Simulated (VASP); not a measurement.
# TaN (P6_3/mmc) in VASP: a series of runs, part 3 of 3

VASP 6.6.1. The steps go on from the part before.

### Step 5. Single point, LDA+U, collinear spin, ferrimagnetic start

INCAR reads:

```
SYSTEM = TaN
PREC = Accurate
ENCUT = 520
EDIFF = 1E-7
ISMEAR = 0
SIGMA = 0.05
LREAL = .FALSE.
LASPH = .TRUE.
NELM = 100
ALGO = Normal
ISIF = 2
LWAVE = .FALSE.
LCHARG = .FALSE.
ISPIN = 2
MAGMOM = 0.5 -0.25 0 0
LORBIT = 11
LMAXMIX = 4
LDAU = .TRUE.
LDAUTYPE = 2
LDAUL = 2 -1
LDAUU = 2 0
LDAUJ = 0 0
LDAUPRINT = 1
```

KPOINTS reads:

```
regular mesh
0
G
  7 7 4
  0 0 0
```

POSCAR reads:

```
TaN
1.0
    3.0480018400      0.0000000000      0.0000000000
   -1.5240009200      2.6396470300      0.0000000000
    0.0000000000      0.0000000000      4.9179997800
Ta N
2 2
Direct
    0.0000000000      0.0000000000      0.0000000000
    0.0000000000      0.0000000000      0.5000000000
    0.3333333333      0.6666666667      0.2500000000
    0.6666666667      0.3333333333      0.7500000000
```

Potentials or basis: VASP PAW LDA potentials, release 64 (Ta_pv, N).

The run is started by

```sh
$ cat potpaw_LDA.64/Ta_pv/POTCAR potpaw_LDA.64/N/POTCAR > POTCAR
$ mpirun -np 1 vasp_std > vasp.out
```

OUTCAR:

```text
SYSTEM = TaN
   PREC = Accurate
   ENCUT = 520
   EDIFF = 1E-7
   ISMEAR = 0
   LREAL = .FALSE.
   LASPH = .TRUE.
   NELM = 100
   ISIF = 2
   ISPIN = 2
   LORBIT = 11

 ion  position               nearest neighbor table
   1  0.000  0.000  0.000-   3 2.15   4 2.15   4 2.15   3 2.15   4 2.15   3 2.15   2 2.46   2 2.46

   2  0.000  0.000  0.500-   3 2.15   4 2.15   4 2.15   3 2.15   4 2.15   3 2.15   1 2.46   1 2.46

   3  0.333  0.667  0.250-   1 2.15   2 2.15   1 2.15   2 2.15   1 2.15   2 2.15
   4  0.667  0.333  0.750-   1 2.15   2 2.15   1 2.15   2 2.15   1 2.15   2 2.15

  LATTYP: Found a hexagonal cell.
 ALAT       =     3.0480018400
 C/A-ratio  =     1.6135160142

  Lattice vectors:

 A1 = (   3.0480018400,   0.0000000000,   0.0000000000)
 A2 = (  -1.5240009200,   2.6396470300,   0.0000000000)
 A3 = (   0.0000000000,   0.0000000000,   4.9179997800)

Analysis of symmetry for initial positions (statically):
=====================================================================
 Subroutine PRICEL returns:
 Original cell was already a primitive cell.

 Routine SETGRP: Setting up the symmetry group for a
 hexagonal supercell.

 Subroutine GETGRP returns: Found 24 space group operations
 (whereof 12 operations were pure point group operations)
 out of a pool of 24 trial point group operations.

The static configuration has the point symmetry D_3d.
 The point group associated with its full space group is D_6h.

Analysis of symmetry for dynamics (positions and initial velocities):
=====================================================================
 Subroutine PRICEL returns:
 Original cell was already a primitive cell.

 Routine SETGRP: Setting up the symmetry group for a
 hexagonal supercell.

 Subroutine GETGRP returns: Found 24 space group operations
 (whereof 12 operations were pure point group operations)
 out of a pool of 24 trial point group operations.

The dynamic configuration has the point symmetry D_3d.
 The point group associated with its full space group is D_6h.

Analysis of structural, dynamic, and magnetic symmetry:
=====================================================================
 Subroutine PRICEL returns:
 Original cell was already a primitive cell.

 Routine SETGRP: Setting up the symmetry group for a
 hexagonal supercell.

 Subroutine GETGRP returns: Found 12 space group operations
 (whereof 12 operations were pure point group operations)
 out of a pool of 24 trial point group operations.

The overall configuration has the point symmetry D_3d.

 Subroutine INISYM returns: Found 12 space group operations
 (whereof 12 operations are pure point group operations),
 and found     1 'primitive' translations

----------------------------------------------------------------------------------------

                                     Primitive cell

  volume of cell :      39.5685
[... 170 lines left out ...]

atom =   2  type =  1  l = 2

 onsite density matrix

spin component  1

  0.2304  0.0000 -0.0000 -0.0106 -0.0000
  0.0000  0.2650 -0.0000 -0.0000 -0.0106
 -0.0000 -0.0000  0.3802 -0.0000  0.0000
 -0.0106 -0.0000 -0.0000  0.2650 -0.0000
 -0.0000 -0.0106  0.0000 -0.0000  0.2304

spin component  2

  0.2304  0.0000 -0.0000 -0.0106 -0.0000
  0.0000  0.2650 -0.0000 -0.0000 -0.0106
 -0.0000 -0.0000  0.3802 -0.0000  0.0000
 -0.0106 -0.0000 -0.0000  0.2650 -0.0000
 -0.0000 -0.0106  0.0000 -0.0000  0.2304

 occupancies and eigenvectors

  o =  0.2274  v =  0.0000  0.0000  0.0000  0.0000  0.0000  0.9623  0.0000 -0.0000  0.2721  0.0000      0.0000  0.0000  0.0000  0.0000  0.0000  0.0000  0.0000  0.0000  0.0000  0.0000
  o =  0.2274  v =  0.0000  0.0000  0.0000  0.0000  0.0000 -0.0000  0.2721 -0.0000 -0.0000  0.9623      0.0000  0.0000  0.0000  0.0000  0.0000  0.0000  0.0000  0.0000  0.0000  0.0000
  o =  0.2274  v =  0.9623  0.0000 -0.0000  0.2722  0.0000  0.0000  0.0000  0.0000  0.0000  0.0000      0.0000  0.0000  0.0000  0.0000  0.0000  0.0000  0.0000  0.0000  0.0000  0.0000
  o =  0.2274  v = -0.0000  0.2722 -0.0000 -0.0000  0.9623  0.0000  0.0000  0.0000  0.0000  0.0000      0.0000  0.0000  0.0000  0.0000  0.0000  0.0000  0.0000  0.0000  0.0000  0.0000
  o =  0.2680  v =  0.0000  0.0000  0.0000  0.0000  0.0000 -0.2721 -0.0000 -0.0000  0.9623  0.0000      0.0000  0.0000  0.0000  0.0000  0.0000  0.0000  0.0000  0.0000  0.0000  0.0000
  o =  0.2680  v =  0.0000  0.0000  0.0000  0.0000  0.0000 -0.0000  0.9623  0.0000  0.0000 -0.2721      0.0000  0.0000  0.0000  0.0000  0.0000  0.0000  0.0000  0.0000  0.0000  0.0000
  o =  0.2680  v = -0.2722 -0.0000 -0.0000  0.9623  0.0000  0.0000  0.0000  0.0000  0.0000  0.0000      0.0000  0.0000  0.0000  0.0000  0.0000  0.0000  0.0000  0.0000  0.0000  0.0000
  o =  0.2680  v = -0.0000  0.9623  0.0000  0.0000 -0.2722  0.0000  0.0000  0.0000  0.0000  0.0000      0.0000  0.0000  0.0000  0.0000  0.0000  0.0000  0.0000  0.0000  0.0000  0.0000
  o =  0.3802  v = -0.0000 -0.0000  1.0000  0.0000  0.0000  0.0000  0.0000  0.0000  0.0000  0.0000      0.0000  0.0000  0.0000  0.0000  0.0000  0.0000  0.0000  0.0000  0.0000  0.0000
  o =  0.3802  v =  0.0000  0.0000  0.0000  0.0000  0.0000 -0.0000 -0.0000  1.0000  0.0000  0.0000      0.0000  0.0000  0.0000  0.0000  0.0000  0.0000  0.0000  0.0000  0.0000  0.0000

 number of electron      32.0000002 magnetization      -0.0000067

 Free energy of the ion-electron system (eV)
  ---------------------------------------------------
  ext. energy  EPLUGINS =         0.00000000
  ---------------------------------------------------
  free energy    TOTEN  =       -42.38801506 eV

  energy without entropy =      -42.38570108  energy(sigma->0) =      -42.38685807

 E-fermi :  10.0288     XC(G=0): -13.9784

 val. band max:       10.0283549947   @ k =   0.4286   0.1429   0.2500
 cond. band min:      10.0633878478   @ k =   0.0000   0.0000   0.5000
 fundamental gap:      0.0350328531
 Fermi energy:        10.0288439612

 spin component 1

 k-point     1 :       0.0000    0.0000    0.0000
  band No.  band energies     occupation
      1     -27.3589      1.00000
      2     -25.5139      1.00000
      3     -25.5139      1.00000
      4     -25.1338      1.00000
      5     -25.1338      1.00000
      6     -24.2956      1.00000
[... 1097 lines left out ...]
     19      12.9252      0.00000
     20      12.9252      0.00000

 [... further k-points ...]

------------------------ aborting loop because EDIFF is reached ----------------------------------------

  FORCE on cell =-STRESS in cart. coord.  units (eV):
  Direction    XX          YY          ZZ          XY          YZ          ZX
  --------------------------------------------------------------------------------------
  -------------------------------------------------------------------------------------
  Total        5.2946662      5.2946663     26.8926610      0.0000000     -0.0000000      0.0000000
  in kB      214.3875610    214.3875620   1088.9169856      0.0000000     -0.0000000      0.0000000
  external PRESSURE =     505.8973695 kB  Pullay stress =       0.0000000 kB

 VOLUME and BASIS-vectors are now :
 -----------------------------------------------------------------------------
  energy-cutoff  :      520.00
  volume of cell :       39.57
      direct lattice vectors                 reciprocal lattice vectors
     3.048001840  0.000000000  0.000000000     0.328083791  0.189419265  0.000000000
    -1.524000920  2.639647030  0.000000000     0.000000000  0.378838530  0.000000000
     0.000000000  0.000000000  4.917999780     0.000000000  0.000000000  0.203334698

 POSITION                                       TOTAL-FORCE (eV/Angst)
 -----------------------------------------------------------------------------------
      0.00000      0.00000      0.00000        -0.000000      0.000000      0.000000
      0.00000      0.00000      2.45900        -0.000000      0.000000      0.000000
     -0.00000      1.75976      1.22950         0.000000      0.000000     -0.000000
      1.52400      0.87988      3.68850        -0.000000      0.000000      0.000000
 -----------------------------------------------------------------------------------
    total drift:                               -0.000000      0.000000      0.000000

  FREE ENERGIE OF THE ION-ELECTRON SYSTEM (eV)
  ---------------------------------------------------
  free  energy   TOTEN  =       -42.3880150620 eV

  energy  without entropy=      -42.3857010828  energy(sigma->0) =      -42.38685807

 total charge

# of ion       s       p       d       tot
------------------------------------------
    1        0.336   6.304   2.683   9.323
    2        0.336   6.304   2.683   9.323
    3        1.226   2.571   0.000   3.797
    4        1.226   2.571   0.000   3.797
--------------------------------------------------
tot          3.122  17.751   5.366  26.239

 magnetization (x)

# of ion       s       p       d       tot
------------------------------------------
    1       -0.000  -0.000  -0.000  -0.000
    2        0.000   0.000   0.000   0.000
    3        0.000  -0.000   0.000  -0.000
    4        0.000  -0.000   0.000  -0.000
--------------------------------------------------
tot          0.000  -0.000  -0.000  -0.000
```

OSZICAR:

```text
N       E                     dE             d eps       ncg     rms          rms(c)
DAV:   1     0.279292929335E+03    0.27929E+03   -0.17821E+04  2240   0.167E+03
DAV:   2    -0.341610940983E+02   -0.31345E+03   -0.30375E+03  2728   0.464E+02
DAV:   3    -0.479605242529E+02   -0.13799E+02   -0.13379E+02  2784   0.894E+01
DAV:   4    -0.482014239165E+02   -0.24090E+00   -0.23830E+00  2756   0.106E+01
DAV:   5    -0.482069663042E+02   -0.55424E-02   -0.55329E-02  2784   0.118E+00    0.410E+01
DAV:   6    -0.426488513310E+02    0.55581E+01   -0.32724E+01  2452   0.383E+01    0.195E+01
DAV:   7    -0.424414953894E+02    0.20736E+00   -0.15480E+00  2544   0.870E+00    0.100E+01
DAV:   8    -0.423943436277E+02    0.47152E-01   -0.11509E-01  2644   0.277E+00    0.970E-01
DAV:   9    -0.423886652263E+02    0.56784E-02   -0.11517E-02  2688   0.760E-01    0.482E-01
DAV:  10    -0.423882259968E+02    0.43923E-03   -0.49073E-03  2616   0.484E-01    0.177E-01
DAV:  11    -0.423880664080E+02    0.15959E-03   -0.12526E-03  2596   0.336E-01    0.558E-02
DAV:  12    -0.423880181202E+02    0.48288E-04   -0.61301E-05  2592   0.100E-01    0.170E-02
DAV:  13    -0.423880155038E+02    0.26164E-05   -0.48864E-06  2676   0.206E-02    0.845E-03
DAV:  14    -0.423880150730E+02    0.43083E-06   -0.34133E-06  2620   0.132E-02    0.398E-03
DAV:  15    -0.423880150620E+02    0.10959E-07   -0.13469E-07  1632   0.334E-03
   1 F= -.42388015E+02 E0= -.42386858E+02  d E =-.231398E-02  mag=    -0.0000
```

stdout:

```text
POSCAR found type information on POSCAR TaN
 POSCAR found :  2 types and       4 ions
 scaLAPACK will be used
 LDA part: xc-table for (Slater(with rela. corr.)+CA(PZ))
 , standard interpolation
 POSCAR, INCAR and KPOINTS ok, starting setup
 FFT: planning ... GRIDC
[... 17 lines left out ...]
|     is unoccupied at all k-points. It is always recommended to include      |
|     a few unoccupied bands to accelerate the convergence of                 |
|     molecular-dynamics runs (even for insulators or semiconductors),        |
|     since the presence of unoccupied bands improves wavefunction            |
|     prediction and helps to suppress 'band-crossings'.                      |
|                                                                             |
 -----------------------------------------------------------------------------
```

It took 21 s on 1 thread of Intel Xeon Platinum 8488C (Sapphire Rapids), shared host; peak memory 0.17 GiB.

Results:

* Free energy: -42.3880 eV
* Pressure: 50.6 GPa
* Band gap on the k mesh: none (metal or under the smearing width)
* Net moment: 0.00 μB per cell
* Valence electrons inside the program's atomic spheres: Ta 9.32; N 3.80

Levels at points of the mesh, in eV from the Fermi level:
Spin up:
```tsv
k point	band 12	band 13	band 14	band 15	band 16	band 17	band 18	band 19	band 20
(0.00, 0.00, 0.00)	-5.39	-3.73	-3.73	-3.72	-1.83	-1.83	-0.57	-0.57	2.80
(0.00, 0.00, 0.50)	-6.40	-6.40	-6.40	-0.09	-0.09	0.03	0.03	0.03	0.03
```
Spin down:
```
           k point  band 12  band 13  band 14  band 15  band 16  band 17  band 18  band 19  band 20
(0.00, 0.00, 0.00)    -5.39    -3.73    -3.73    -3.72    -1.83    -1.83    -0.57    -0.57     2.80
(0.00, 0.00, 0.50)    -6.40    -6.40    -6.40    -0.09    -0.09     0.03     0.03     0.03     0.03
```

Eigenvalues of the final occupation matrices:
| site | spin | trace | eigenvalues |
| --- | --- | --- | --- |
| site 1 d | 1 | 1.37 | 0.23 0.23 0.27 0.27 0.38 |
| site 1 d | 2 | 1.37 | 0.23 0.23 0.27 0.27 0.38 |
| site 2 d | 1 | 1.37 | 0.23 0.23 0.27 0.27 0.38 |
| site 2 d | 2 | 1.37 | 0.23 0.23 0.27 0.27 0.38 |

Caveat: the pressure on the cell as given is tens of GPa. The state reached can hang on the start; a lower one may exist.

### Step 6. Overview

| spin | U | gap on the mesh (eV) | pressure (GPa) | moment (μB) |
| --- | --- | --- | --- | --- |
| non-collinear, random start | Ta d U = 6 eV | none | 65.8 | 0.00 |
| collinear, ferromagnetic start | Ta d U = 2 eV | none | 50.6 | 0.00 |
| collinear, antiferromagnetic start | Ta d U = 2 eV | none | 50.6 | 0.00 |
| collinear, ferrimagnetic start | Ta d U = 2 eV | none | 50.6 | 0.00 |

Alike in all rows: task single point; level LDA+U; potentials or basis VASP PAW LDA potentials, release 64 (Ta_pv, N); cell as given; k mesh 7 × 7 × 4; cutoff (eV) 520; smearing gaussian 0.05 eV.

Every run on the cell as given and a fine mesh finds a metal.

Caveats: the pressure on the cell as given is tens of GPa.

Absolute energies hang on the potentials; compare differences alone.
